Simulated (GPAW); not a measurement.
Crystal: BaF2 (Frankdicksonite).

```
Ba F
1.0
     0.00000    3.10005    3.10005
     3.10005    0.00000    3.10005
     3.10005    3.10005    0.00000
Ba F
1 2
Direct
  0.00000 0.00000 0.00000
  0.75000 0.75000 0.75000
  0.25000 0.25000 0.25000
```

- Program: GPAW 26.7.0
- Task: single point
- Functional: PBE
- Potentials or basis: GPAW PAW data sets (gpaw-data 1.2.1)
- Cutoff: 800 eV
- Basis: pw
- k mesh: 8 × 8 × 8
- Occupations: fermi-dirac, width 0.05 eV
- Spin: no spin polarisation

On this cell: pressure 1.0 GPa; largest force zero by symmetry; band gap on the k mesh 6.78 eV, indirect (least direct gap 6.87 eV).

The same run follows on a disturbed copy (atoms moved at random, drawn with an rms of 0.05 Å):

```xyz
3
Lattice="0.0000 3.1000 3.1000 3.1000 0.0000 3.1000 3.1000 3.1000 0.0000" Properties=species:S:1:pos:R:3 pbc="T T T"
Ba   -0.0181   -0.0150    0.0718
F     4.6497    4.6348    4.6819
F     1.5877    1.5455    1.5268
```

What changes?

The energy moves by +5.5 meV/atom; pressure 1.2 GPa; largest force 0.305 eV/Å; band gap on the k mesh 6.78 eV, indirect (least direct gap 6.82 eV).

Forces on the atoms (eV/Å):
```
Ba   0.147  0.052 -0.258
F    0.013  0.019  0.008
F   -0.160 -0.071  0.250
```

Stress tensor (GPa, compression positive):
```
 1.23  0.47 -0.21
 0.47  1.24 -0.34
-0.21 -0.34  1.19
```

Caveats: spin-orbit coupling is left out, which moves the levels of the heavy elements.

A k mesh can miss the band edges.

Time and hardware: of two timed runs behind this (PBE single point; inputs of 3 atoms), the shorter needed 34 s of wall time and the longer 4.9 min, on one thread of Arm Neoverse V2. The hosts were shared with other jobs, which can slow a run.
